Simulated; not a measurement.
**What a change of settings does to a run on YGa₂**

The cell is COD entry 1523309, as deposited and not checked against the literature; nothing was relaxed.

First run: DFT, PBE, PAW with the program's default frozen-core files, scalar-relativistic.

Command: `dft run input.yaml --threads 1 --pin off --max-ram 4096MiB --backend cpu --events-out ev --progress --plain --runs-dir out` The run took 23 s on 1 thread of Intel(R) Xeon(R) Platinum 8488C (Sapphire Rapids), with other jobs on the host, peak memory 0.53 GiB.

```yaml
crystal:
  lattice:
    - [4.2109987116, 0.0, 0.0]
    - [-2.1054993558, 3.6468318596, 0.0]
    - [0.0, 0.0, 4.112]
  atoms:
    - { symbol: "Y", position: [0.0, 0.0, 0.0] }
    - { symbol: Ga, position: [0.3333333333, 0.6666666667, 0.5] }
    - { symbol: Ga, position: [0.6666666667, 0.3333333333, 0.5] }
kpoints:
  mp_grid: { grid: [11, 11, 10] }
  band_path:
    path:
      - [0.0, 0.0, 0.0]
      - [0.5, 0.0, 0.0]
      - [0.3333333333, 0.3333333333, 0.0]
      - [0.0, 0.0, 0.0]
      - [0.0, 0.0, 0.5]
      - [0.5, 0.0, 0.5]
      - [0.3333333333, 0.3333333333, 0.5]
      - [0.0, 0.0, 0.5]
      - [0.5, 0.0, 0.5]
    npoints: 14
scf:
  occupations: { method: fermi_dirac, width: 0.03 }
hamiltonian:
  xc: pbe
  pseudopotentials: { kind: paw }
output:
  forces: true
  stress: true
  eigenvalues: true
  efg: { contact_densities: true }
  populations: true
  bader: true
  dos: { projected: true, de: 0.2, e_range: [-14, 8] }
  write_density: true
  write_potential: true
  elf: true
  volumetric_format: npy
```

Result: converged; pressure 0.30 GPa; 7 SCF iterations.

Spin polarisation is left out, and whether a magnetic state lies lower isn't shown here.

A second run of a changed input logged this at its end:

```
k-points: 96 of 1210
Non-local potential: Y, projectors of the file, l = 0: 3, l = 1: 2, l = 2: 2, l = 3: 1
Non-local potential: Ga, projectors of the file, l = 0: 2, l = 1: 2, l = 2: 3, l = 3: 1
PAW form: soft (Blöchl's): semilocal exchange-correlation on the pseudo side does not see the compensation charge
PAW one-centre angular grid: Y, 590 points (default); XC on 64 Gauss nodes
PAW one-centre angular grid: Ga, 590 points (default); XC on 64 Gauss nodes
Initial density: superposition of atomic densities (neutral atoms: chi_scale 0, normalization atom), corrected by the library's trained network
Initial wavefunctions: pseudopotential atomic-orbital guess
Functional: x = pbe(κ = 0.804, μ = 0.2195149727645171), c = pbe(β = 0.06672455060314922)
SCF iter   1: F=—  HF=-11416.711025 eV  |F-HF|=—  |Δ(HF+E_count)|=         —  Δρ=2.58e-3  dr2=9.39e-3  ethr=1.77e-3  ⟨swp⟩=6.0  Hψ=9236  notcnv=0
preconditioner: auto → Kerker (q_TF=auto, 2.496 Å⁻¹)  [metal: Δε(μ)=0.036 eV  Ē_g=15.992 eV  σ=0.030 eV  W_gap=0.29  n_scr=20 (ndim 8)  ℏωp=27.6 eV  f_vac=0.000  D(μ)=1.24/eV (n_scr^D=8)]
SCF iter   2: F=—  HF=-11416.708605 eV  |F-HF|=—  |Δ(HF+E_count)|=   2.42e-3  Δρ=1.77e-3  dr2=3.12e-3  ethr=2.54e-5  ⟨swp⟩=2.2  Hψ=4388  notcnv=0  defer=2
SCF iter   3: F=—  HF=-11416.708249 eV  |F-HF|=—  |Δ(HF+E_count)|=   3.56e-4  Δρ=1.03e-3  dr2=8.21e-4  ethr=8.42e-6  ⟨swp⟩=3.2  Hψ=12011  notcnv=0
SCF iter   4: F=—  HF=-11416.707727 eV  |F-HF|=—  |Δ(HF+E_count)|=   5.21e-4  Δρ=3.20e-4  dr2=4.51e-5  ethr=2.22e-6  ⟨swp⟩=3.1  Hψ=10779  notcnv=0
SCF iter   5: F=—  HF=-11416.707712 eV  |F-HF|=—  |Δ(HF+E_count)|=   1.48e-5  Δρ=7.42e-5  dr2=4.01e-6  ethr=1.22e-7  ⟨swp⟩=2.1  Hψ=7924  notcnv=0
Error: did not converge after 5 iterations: dr2 = 4.01e-6 (threshold 1.00e-7), under the density mixer `msr1`, which `scf.mixing.algorithm: auto` chose by the deck's other keys (type `scf.mixing.algorithm: msr1` to keep it); raise `scf.max_iter`, which need not help a stalled SCF, or adjust the mixing (`scf.mixing`) or, under a smearing, its width (`scf.occupations.width`, in either direction: another width is another result); this SCF holds its density and magnetisation to the symmetry operations that it keeps, and cannot end on a state that breaks one of them: if the state sought breaks one, re-run with `crystal.symmetry.detect: false`, without `crystal.symmetry.time_reversal: true`, on a non-collinear deck whose state breaks time reversal, with `crystal.symmetry.time_reversal: false` beside it (there exact exchange or a DFT+U term alone can polarise the run; a magnetic state wants starting moments), where the deck allows it (that run may end on another state, and need not converge either); this run sums exchange and correlation on more points than the dense box has (`basis.xc_grid`), where a deck that converges on the dense box may not converge: try another level (where the key is left out runs that use forces, runs that use the stress, dielectric runs by a finite field, finite-displacement phonons, runs of phonons.displacement_patterns under a GGA or a meta-GGA, phonons by method: dfpt, dielectric runs by the response, runs on support functions, runs on PAW files under a meta-GGA or a hybrid on one, runs at kind: all_electron or under a hybrid on a GGA, runs under a text's formulas of a gradient, and runs on PAW files that evaluate rPW86 or Becke's exchange or LYP's correlation can take a finer level, which can go by the root key accuracy; a number is taken as typed), or, where it is served, `1`, the dense box, on which forces and the stress change with where the atoms sit on the grid; a lower level also moves a field's Born charges, by the response (dielectric, § Limitations, in the input reference) or by a finite field; under a meta-GGA, try another mixer (`scf.mixing.algorithm: anderson` or `broyden`); mind that the stability of the state on which such a run converges can go unchecked at the default of `scf.lower_state_search`; see `basis.xc_grid`, Limitations — the other mixer that `auto` picks from is left to try (`scf.mixing.algorithm: broyden`); it can need more iterations, either can converge an SCF that the other leaves open, and the two can end on different states; the input reference at `scf.mixing.algorithm` says more, and from which start to try it
```

Q: What was wrong with the input?

A: Too few SCF iterations, by this change (others could give a like log):
```diff
@@ -24,4 +24,5 @@
 scf:
   occupations: { method: fermi_dirac, width: 0.03 }
+  max_iter: 5
 hamiltonian:
   xc: pbe
@@ -33,9 +34,3 @@
   efg: { contact_densities: true }
   populations: true
-  bader: true
-  dos: { projected: true, de: 0.2, e_range: [-14, 8] }
-  write_density: true
-  write_potential: true
-  elf: true
-  volumetric_format: npy
```
